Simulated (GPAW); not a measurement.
The system is PbO (Litharge).

```
CELL_PARAMETERS angstrom
3.99000 0.00000 0.00000
0.00000 3.99000 0.00000
0.00000 0.00000 5.01000
ATOMIC_POSITIONS crystal
Pb 0.50000 0.00000 0.76000
Pb 0.00000 0.50000 0.24000
O 0.50000 0.50000 0.00000
O 0.00000 0.00000 0.00000
```

* Program: GPAW 26.7.0
* Task: relaxation of cell and atoms
* Functional: PBEsol
* Dispersion: D3
* Potentials or basis: PAW data sets generated in the run's folder for this functional
* Cutoff: 800 eV
* Basis: pw
* k mesh: 4 × 4 × 4
* Occupations: fermi-dirac, width 0.05 eV
* Spin: no spin polarisation

At the start: pressure -2.5 GPa; volume 19.94 Å³/atom.

How do energy, volume and symmetry change on relaxing?

Over 11 steps the energy falls by 5.4 meV/atom and the volume is 18.90 Å³/atom (-5.2 %); space group P4/nmm (No. 129, to 0.05 Å).

The path:
```
step  energy change (eV)  largest force (eV/Å)  pressure (GPa)  volume (Å³)
   1              0.0000                0.3882           -2.50        79.76
   2             -0.0072                0.2569           -1.97        79.49
   3             -0.0150                0.0864           -0.49        78.74
   4             -0.0153                0.0821           -0.47        78.67
   5             -0.0184                0.0149           -0.02        77.37
   6             -0.0184                0.0033           -0.01        77.27
   7             -0.0186                0.0165            0.00        77.08
   8             -0.0189                0.0392            0.01        76.78
   9             -0.0198                0.0662            0.04        76.23
  10             -0.0207                0.0685            0.04        75.73
  11             -0.0214                0.0393            0.01        75.62
```

Final structure:
```
Pb O
1.0
     3.96116    0.00000    0.00000
     0.00000    3.96116    0.00000
     0.00000    0.00000    4.81919
Pb O
2 2
Direct
  0.50000 0.00000 0.75402
  0.00000 0.50000 0.24598
  0.50000 0.50000 0.00000
  0.00000 0.00000 0.00000
```

Caveat: the k mesh is coarse; the real-space grid changes only in steps as the cell moves.

Run time: the PBEsol+D3 cell relaxation behind this (4 atoms in its input) took 7 min of wall time on one thread of Intel Xeon Platinum 8375C (Ice Lake). The host was shared with other jobs, which can slow a run.
